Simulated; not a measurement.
SnO2 with sulfur replacing O: Gradients around a point defect

Defect: sulfur replacing O, neutral cell, 36 atoms; a supercell of SnO2 (rutile type, P4_2/mnm) built from a measured structure from the Crystallography Open Database (COD), with the ions relaxed around the defect (PBE).

```yaml
crystal:
  lattice:
    - [4.73800, 4.73800, 0.00000]
    - [-4.73800, 4.73800, 0.00000]
    - [0.00000, 0.00000, 9.55950]
  atoms:
    - { symbol: Sn, position: [0.96117, 0.00000, 0.00000] }
    - { symbol: Sn, position: [0.00511, 0.00000, 0.33440] }
    - { symbol: Sn, position: [0.00511, 0.00000, 0.66560] }
    - { symbol: Sn, position: [0.50056, 0.50000, 0.00000] }
    - { symbol: Sn, position: [0.50552, 0.50000, 0.33448] }
    - { symbol: Sn, position: [0.50552, 0.50000, 0.66552] }
    - { symbol: Sn, position: [0.51989, 0.00000, 0.18159] }
    - { symbol: Sn, position: [0.49242, 0.00000, 0.50000] }
    - { symbol: Sn, position: [0.51989, 0.00000, 0.81841] }
    - { symbol: Sn, position: [0.99701, 0.50000, 0.16792] }
    - { symbol: Sn, position: [0.01032, 0.50000, 0.50000] }
    - { symbol: Sn, position: [0.99701, 0.50000, 0.83208] }
    - { symbol: S, position: [0.29257, 0.00000, 0.00000] }
    - { symbol: O, position: [0.30714, 0.00000, 0.33368] }
    - { symbol: O, position: [0.30714, 0.00000, 0.66632] }
    - { symbol: O, position: [0.80630, 0.50000, 0.00000] }
    - { symbol: O, position: [0.80972, 0.50000, 0.33907] }
    - { symbol: O, position: [0.80972, 0.50000, 0.66093] }
    - { symbol: O, position: [0.51376, 0.30665, 0.16961] }
    - { symbol: O, position: [0.49524, 0.30489, 0.50000] }
    - { symbol: O, position: [0.51376, 0.30665, 0.83039] }
    - { symbol: O, position: [0.97575, 0.80455, 0.17071] }
    - { symbol: O, position: [0.01322, 0.80527, 0.50000] }
    - { symbol: O, position: [0.97575, 0.80455, 0.82929] }
    - { symbol: O, position: [0.67793, 0.00000, 0.00000] }
    - { symbol: O, position: [0.70101, 0.00000, 0.34556] }
    - { symbol: O, position: [0.70101, 0.00000, 0.65444] }
    - { symbol: O, position: [0.19487, 0.50000, 0.00000] }
    - { symbol: O, position: [0.19905, 0.50000, 0.32957] }
    - { symbol: O, position: [0.19905, 0.50000, 0.67043] }
    - { symbol: O, position: [0.51376, 0.69335, 0.16961] }
    - { symbol: O, position: [0.49524, 0.69511, 0.50000] }
    - { symbol: O, position: [0.51376, 0.69335, 0.83039] }
    - { symbol: O, position: [0.97575, 0.19545, 0.17071] }
    - { symbol: O, position: [0.01322, 0.19473, 0.50000] }
    - { symbol: O, position: [0.97575, 0.19545, 0.82929] }
```

Atoms are numbered from 1 in the order listed; like atoms form one site, named after its first atom.

The defect sits at fractional position (0.2926, 0.0000, 0.0000).

Method: Kohn–Sham DFT, PBE, plane waves and PAW (field gradients read without the response of the frozen cores, which leaves them typically 4 to 6 % off), scalar-relativistic, 420 eV cutoff, Γ-centred 4×4×3 k-points, Fermi–Dirac smearing 0.01 eV.

C_Q = eQV_zz/h, which is 24.18 MHz for Q = 1 b and V_zz = 10²¹ V/m²; η = (V_xx − V_yy)/V_zz.

Moments used: Q(33S) = -69.40 mb; Q(17O) = -25.58 mb. A dash for C_Q marks nuclei without such a moment.

(1) List the sites by distance from the defect with their parameters.

Answers

(1) The run is not spin-polarised.

```json
{"site": "S", "atoms alike": "1", "distance (Å)": "0.00", "V_zz (10²¹ V/m²)": "-14.10", "η": "0.15", "C_Q (MHz)": "23.7"}
{"site": "Sn1", "atoms alike": "1", "distance (Å)": "2.22", "V_zz (10²¹ V/m²)": "-20.6", "η": "0.45", "C_Q (MHz)": "–"}
{"site": "Sn7", "atoms alike": "2", "distance (Å)": "2.31", "V_zz (10²¹ V/m²)": "-10.56", "η": "0.25", "C_Q (MHz)": "–"}
{"site": "O25", "atoms alike": "1", "distance (Å)": "2.58", "V_zz (10²¹ V/m²)": "-10.35", "η": "0.16", "C_Q (MHz)": "6.40"}
{"site": "O22", "atoms alike": "4", "distance (Å)": "2.98", "V_zz (10²¹ V/m²)": "-10.42", "η": "0.24", "C_Q (MHz)": "6.45"}
{"site": "O19", "atoms alike": "4", "distance (Å)": "3.01", "V_zz (10²¹ V/m²)": "-10.85", "η": "0.20", "C_Q (MHz)": "6.71"}
{"site": "O14", "atoms alike": "2", "distance (Å)": "3.19", "V_zz (10²¹ V/m²)": "-10.28", "η": "0.39", "C_Q (MHz)": "6.36"}
{"site": "O28", "atoms alike": "1", "distance (Å)": "3.41", "V_zz (10²¹ V/m²)": "-11.23", "η": "0.21", "C_Q (MHz)": "6.95"}
{"site": "Sn4", "atoms alike": "1", "distance (Å)": "3.63", "V_zz (10²¹ V/m²)": "6.60", "η": "0.18", "C_Q (MHz)": "–"}
{"site": "O17", "atoms alike": "2", "distance (Å)": "5.67", "V_zz (10²¹ V/m²)": "-10.78", "η": "0.19", "C_Q (MHz)": "6.67"}
{"site": "Sn11", "atoms alike": "1", "distance (Å)": "6.14", "V_zz (10²¹ V/m²)": "4.70", "η": "0.96", "C_Q (MHz)": "–"}
```

The nearest sites are listed, then the nearest (where missing) and the farthest of each element: 11 of 20 sites, with |V_zz| up to 10.84 on the others.

In the pure host the sites of O and Sn aren't cubic and carry a gradient already, which isn't given here, so their values aren't the defect's effect alone.

The impurity has 3 Sn at 2.22–2.31 Å.

The defect repeats with the cell of 36 atoms, so it feels its images. O28, Sn4, O17 and Sn11 lie about as near to a second image as to the first, so V_zz and η there (zeros too) aren't those beside a lone defect. The relaxation keeps the site symmetry mm2 of the start, so the impurity can move only along its axis; a start off the site could end lower. Without spin–orbit coupling (the program notes it for Sn) the gradients can shift by some per cent, and by up to a factor of two as the program warns. The cell keeps the host's lattice, and with the defect in it the PBE pressure is 17 GPa. Where η is near 1 the sign of V_zz means little.

Cost: the run behind this (36 atoms in its input) needed 3.1 min of wall time on 4 threads of Intel Xeon Platinum 8488C (Sapphire Rapids), with a peak memory of 2.8 GiB. Command: `dft run input.yaml --threads 4 --pin off --max-ram 8192MiB --backend cpu --events-out ev --progress --plain --runs-dir out`. The machine was shared with other jobs. The program was a development build.
